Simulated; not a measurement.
CsGeBr₃ (R3m) from a database of computed structures, relaxed with r2SCAN in a plane-wave code. The symmetry is R3m (No. 160, trigonal); conventional cell a = 7.958 Å, c = 10.176 Å, 37.20 Å³ an atom. Cs has 12 Br at 3.98–4.14 Å; Ge has 6 Br at 2.53–3.20 Å; Br has 2 Ge at 2.53–3.20 Å and 4 Cs at 3.98–4.14 Å.

The axes x, y and z are those of this cell:
```yaml
crystal:
  lattice:
    - [3.97889, 2.29721, 3.39195]
    - [-3.97889, 2.29721, 3.39195]
    - [0.00000, -4.59442, 3.39195]
  atoms:
    - { symbol: Cs, position: [0.00110, 0.00110, 0.00110] }
    - { symbol: Ge, position: [0.47481, 0.47481, 0.47481] }
    - { symbol: Br, position: [0.03183, 0.50513, 0.50513] }
    - { symbol: Br, position: [0.50513, 0.50513, 0.03183] }
    - { symbol: Br, position: [0.50513, 0.03183, 0.50513] }
```

Unstrained: With PBE the gap is 1.370 eV and direct, at T. r2SCAN gives a direct gap of 1.664 eV at T. The HSE06 gap is direct at T: 2.002 eV. Meshes: PBE 4×4×4, r2SCAN 4×4×4, HSE06 4×4×4. Strains are changes of length per length. After each strain the atoms were relaxed again with r2SCAN in this cell and within any symmetry left, so distortions that break it or need a larger cell weren't tested; points keep the names that they have in the unstrained zone. The values are computed, spin-unpolarised, and not measurements.

(1) Estimate what uniaxial -1.35 % along z, other directions held does to the gap.

(2) For epitaxial +3.83 % in the xy plane, how far does the free direction move, and what happens to the gap?

(3) Estimate what isotropic -2.59 % on every length does to the gap.

(4) Order the strained cells by their HSE06 gap, smallest first.
A. uniaxial -1.35 % along z, other directions held
B. epitaxial +3.83 % in the xy plane
C. isotropic -2.59 % on every length

Answers

(1) PBE: the gap goes from 1.370 to 1.293 eV (-0.077 eV). r2SCAN: the gap goes from 1.664 to 1.582 eV (-0.082 eV). HSE06: the gap goes from 2.002 to 1.916 eV (-0.086 eV). The r2SCAN energy rises by 0.3 meV an atom.

(2) The normal strain at zero normal stress is -4.22 %, 1.10 of the in-plane strain with the sign turned. PBE: the gap goes from 1.370 to 1.657 eV (+0.287 eV). r2SCAN: the gap goes from 1.664 to 1.972 eV (+0.308 eV). HSE06: the gap goes from 2.002 to 2.330 eV (+0.328 eV).

(3) PBE: the gap goes from 1.370 to 0.922 eV (-0.448 eV). r2SCAN: the gap goes from 1.664 to 1.171 eV (-0.493 eV). HSE06: the gap goes from 2.002 to 1.484 eV (-0.518 eV). The r2SCAN energy rises by 9.4 meV an atom.

(4) C (1.48 eV), A (1.92 eV), B (2.33 eV).

The runs are scalar-relativistic, without spin-orbit coupling.

The meshes of the hybrids are coarse, so their gaps aren't converged to the digits shown.

Wall times with 5 atoms in the input: PBE single point (4 runs), 4 to 4.9 s each; r2SCAN single point (4 runs), 9 to 11 s each; HSE06 single point (4 runs), 3.4 to 5.2 min each. They ran on 4 threads of AMD EPYC 7R43 (Zen 3). Launch command: `dft run input.yaml --threads 4 --pin off --max-ram 4608MiB --backend cpu --events-out ev --progress --plain --runs-dir out`. Each time covers all that its run computed. The hosts were shared, so the times are rough. The program was a development build.
